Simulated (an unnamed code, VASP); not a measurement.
TiSi: VASP beside the unnamed code

The input INCAR:

```
SYSTEM = TiSi
  ALGO = Fast
  EDIFF = 1E-6
  ENCUT = 520
  GGA = PS
  ISIF = 2
  ISMEAR = -1
  LASPH = .TRUE.
  LCHARG = .FALSE.
  LDAU = .TRUE.
  LDAUJ = 0 0
  LDAUL = 2 -1
  LDAUPRINT = 1
  LDAUTYPE = 2
  LDAUU = 4 0
  LMAXMIX = 4
  LREAL = .FALSE.
  LWAVE = .FALSE.
  NELM = 100
  PREC = Accurate
  SIGMA = 0.05
```

Contents of KPOINTS:

```
k-points
0
G
  7 10 10
  0 0 0
```

File POSCAR:

```
TiSi
1.0
    3.7989490000      0.0000000000      0.0000000000
    0.0000000000      1.8066970000      2.1394810000
    0.0000000000     -1.8066970000      2.1394810000
Ti Si
1 1
Direct
    0.0000000000      0.0448360000      0.0448360000
    0.5000000000      0.5566640000      0.5566640000
```

input.yaml

```yaml
crystal:
  lattice:
    - [3.798949, 0.0, 0.0]
    - [0.0, 1.806697, 2.139481]
    - [0.0, -1.806697, 2.139481]
  atoms:
    - { symbol: Ti, position: [0.0, 0.044836, 0.044836] }
    - { symbol: Si, position: [0.5, 0.556664, 0.556664] }
hamiltonian:
  xc: pbesol
  pseudopotentials: { kind: paw }
  hubbard: { sites: [{ species: Ti, l: d, u_eff: 4.0 }] }
kpoints:
  mp_grid: { grid: [7, 10, 10] }
scf:
  occupations: { method: fermi_dirac, width: 0.05 }
output:
  forces: true
  stress: true
  eigenvalues: true
```

The cell comes from a database or a generator and needn't be the stable form of this composition.

Alike in both runs: task single point; functional PBEsol; k mesh 7 × 10 × 10; occupations fermi-dirac, width 0.05 eV; no spin polarisation; Hubbard terms Ti d U = 4 eV.

```csv
,VASP,unnamed code
version,VASP 6.6.1,unnamed code
potentials or method,"VASP PAW PBE potentials, release 64 (Ti_sv, Si)",unnamed-code PAW
plane-wave cutoff (eV),520,420
valence electrons in the cell,16,16
```

```csv
,VASP,unnamed code,unnamed code less VASP
gap on the k mesh at the Fermi level (eV),none,none,-
pressure (GPa),2.5,2.3,-0.22
largest component of the traceless stress (GPa),1.32,1.56,+0.242
rms of the force components (eV/Å),0.032,0.036,+0.0038
```

The programs project onto different local orbitals, so the same U acts differently. Atom by atom the forces differ by 0.004 eV/Å (rms over components). A gap of «none» marks a metal or a gap that the smearing closes.

Caveats: U without spin polarisation on a metal has little footing; the U is typed as a test and isn't derived for this compound; the PAW data sets were made with another functional, which shifts forces and pressure a little (VASP); the PAW data sets come from PBE, with cores solved anew for the run's functional, which leaves a small shift of forces and pressure (unnamed code).

Time and hardware:

|  | VASP | unnamed code |
| --- | --- | --- |
| wall time | not given | 5.4 s |
| run on | 1 core | 2 threads |
| processor | Intel Xeon Platinum 8488C (Sapphire Rapids) | Arm Neoverse V1 |
| launch command | `mpirun -np 1 vasp_std > vasp.out` | `dft run input.yaml --threads 2 --pin off --max-ram 5632MiB --backend cpu --events-out ev --progress --plain --runs-dir out` |

Each run was timed once on a host shared with other jobs, which can slow it. A time includes anything else that the run computed. The unnamed code was a development build. These times show the scale of the cost.
